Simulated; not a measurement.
## SrIn$_{2}$: what symmetry allows forces and stress to be

```
Sr In
1.0
     5.36810    0.00000    0.00000
    -2.68405    4.64891    0.00000
     0.00000    0.00000    7.90561
Sr In
2 4
Direct
  0.00000 0.00000 0.75000
  0.00000 0.00000 0.25000
  0.33333 0.66667 0.93085
  0.66667 0.33333 0.43085
  0.33333 0.66667 0.56915
  0.66667 0.33333 0.06915
```

Level of theory: DFT PBE, scalar-relativistic, plane waves, PAW.

Plane waves to 420 eV, a k mesh through Γ of 9×9×6 on the computed 6-atom cell and Gaussian smearing (0.10 eV); no spin polarisation.

This distorted cell has space group P6_3/mmc, with 24 operations.

Problem. Without a calculation: in which directions can each atom feel a force?

Solution. A force must be left unchanged by every operation that keeps its atom in place, so it lies in the space that those operations leave fixed. Atoms that the group maps onto each other feel forces of one size.
```json
{"atom": "Sr1", "site symmetry": "-6m2", "operations at the site": "12", "equivalent to atom": "1", "allowed force (Cartesian)": "none"}
{"atom": "Sr2", "site symmetry": "-6m2", "operations at the site": "12", "equivalent to atom": "1", "allowed force (Cartesian)": "none"}
{"atom": "In3", "site symmetry": "3m.", "operations at the site": "6", "equivalent to atom": "3", "allowed force (Cartesian)": "along (0.00, 0.00, 1.00)"}
{"atom": "In4", "site symmetry": "3m.", "operations at the site": "6", "equivalent to atom": "3", "allowed force (Cartesian)": "along (0.00, 0.00, 1.00)"}
{"atom": "In5", "site symmetry": "3m.", "operations at the site": "6", "equivalent to atom": "3", "allowed force (Cartesian)": "along (0.00, 0.00, 1.00)"}
{"atom": "In6", "site symmetry": "3m.", "operations at the site": "6", "equivalent to atom": "3", "allowed force (Cartesian)": "along (0.00, 0.00, 1.00)"}
```

That leaves 1 independent force component of 18. A relaxation in this cell that keeps the symmetry moves the atoms in these directions alone.

Problem. And the stress tensor?

Solution. It must be invariant under the point group, which leaves 2 independent components: yz, xz, xy vanish; xx = yy.

Problem. Do the computed values obey this?

Solution. Yes. Forces (eV/Å):
```
Sr1  0.000  0.000  0.000
Sr2  0.000  0.000  0.000
In3  0.000  0.000  1.184
In4  0.000  0.000  1.184
In5  0.000  0.000 -1.184
In6  0.000  0.000 -1.184
```

Stress (GPa, compression positive, xx yy zz yz xz xy): -3.04 -3.04 2.70 0.00 0.00 0.00. The program imposes the same operations on density, forces and stress, so this confirms the analysis and is no independent test of the calculation.

The PBE single point behind this (6 atoms in its input) took 19 s (wall time) on one thread (processor not recorded). The program was a development build.
